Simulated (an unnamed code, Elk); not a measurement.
**LaAg: Fourier components of the all-electron density**

```xyz
2
Lattice="3.7600 0.0000 0.0000 0.0000 3.7600 0.0000 0.0000 0.0000 3.7600" Properties=species:S:1:pos:R:3 pbc="T T T"
La    1.8800    1.8800    1.8800
Ag    0.0000    0.0000    0.0000
```

Atom numbers follow the list: La1, Ag2.

The cell is COD entry 9008798, as deposited and not checked against the literature; nothing was relaxed.

No spin–orbit coupling, which matters for the heavy atoms here.

Theory: DFT, PBE, all-electron APW+lo, Dirac cores, scalar-relativistic bands (Elk 11.2.3 with local patches).

Sampling and basis: a Γ-centred 8×8×8 k mesh, Fermi–Dirac smearing of 0.0272 eV, R·Kmax = 8 on the mean sphere radius, lmax = 10, no spin polarisation; local orbitals for empty d or f shells were added to the species files; the unnamed code's LAPW agrees with Elk's plain run of this crystal in finding no gap (where the two part, Elk's levels and gaps are left out).

|F| is in electrons for the cell listed above (2 atoms), for atoms at rest (no thermal factor, no anomalous dispersion); h k l refer to that cell's reciprocal vectors, one member of each set of equal d and |F|.

List the first reflections with d and |F|.


```
  h k l  count   d (Å)  sin θ/λ (1/Å)  F modulus (e)
  1 0 0      6  3.7600          0.133           7.68
 1 -1 0     12  2.6587          0.188          84.61
  1 1 1      8  2.1708          0.230           7.32
  0 0 2      6  1.8800          0.266          75.19
  1 2 0     24  1.6815          0.297           6.93
 1 -2 1     24  1.5350          0.326          68.95
 0 2 -2     12  1.3294          0.376          64.22
  0 3 0      6  1.2533          0.399           6.64
 1 -2 2     24  1.2533          0.399           6.66
  3 1 0     24  1.1890          0.421          60.50
 1 -3 1     24  1.1337          0.441           6.53
2 -2 -2      8  1.0854          0.461          57.49
```

What is F(000)?

The number of electrons in the cell, 104.

Wall time with 2 atoms in the input: unnamed code, 30 s on one thread (processor not recorded). Some hosts were shared with other jobs. The unnamed code was a development build.
